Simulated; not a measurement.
# NbTe2: the effect of functional

NbTe2:

```
Te Nb
1.0
     3.79343    0.00000    0.00000
    -1.89672    3.28521    0.00000
     0.00000    0.00000    7.28846
Te Nb
2 1
Direct
  0.33333 0.66667 0.25437
  0.66667 0.33333 0.74563
  0.00000 0.00000 0.00000
```

Measurements of this composition are mostly on another form, of space group No. 12.

The cell isn't the ideal one: volume scaled by 1.06.

Alike in all runs:

* Program: an electronic-structure code
* Task: single point
* Potentials or basis: built-in PAW
* k mesh: 8 × 8 × 4
* Occupations: fermi-dirac, width 0.05 eV
* Spin: no spin polarisation

```csv
functional,cutoff,pressure (GPa),largest force (eV/Å)
LDA,420 eV (not typed: the program's choice for these potentials),-8.4,0.90
PBEsol,420 eV (not typed: the program's choice for these potentials),-7.0,0.74
r2SCAN,500 eV (not typed: the program's choice for these potentials),?,?
```

Problem. What does the run with functional r2SCAN give?

Solution. Pressure -4.5 GPa; largest force 0.71 eV/Å.

Caveats: the PAW data sets come from PBE, with cores solved anew for the run's functional, which leaves a small shift of forces and pressure; this functional lacks dispersion, which binds the layers, so the pressure and a relaxed spacing across them are unreliable (some runs).

Wall time of the runs with 3 atoms in the input: LDA single point, 3.6 s; PBEsol single point, 4.9 s; r2SCAN single point, 11 s. They ran on one thread of Intel Xeon at 2.3 GHz. Launch command: `dft run input.yaml --threads 1 --pin off --max-ram 3584MiB --backend cpu --events-out ev --progress --plain --runs-dir out`. Each time covers all that its run computed. The hosts were shared, and the program was a development build.
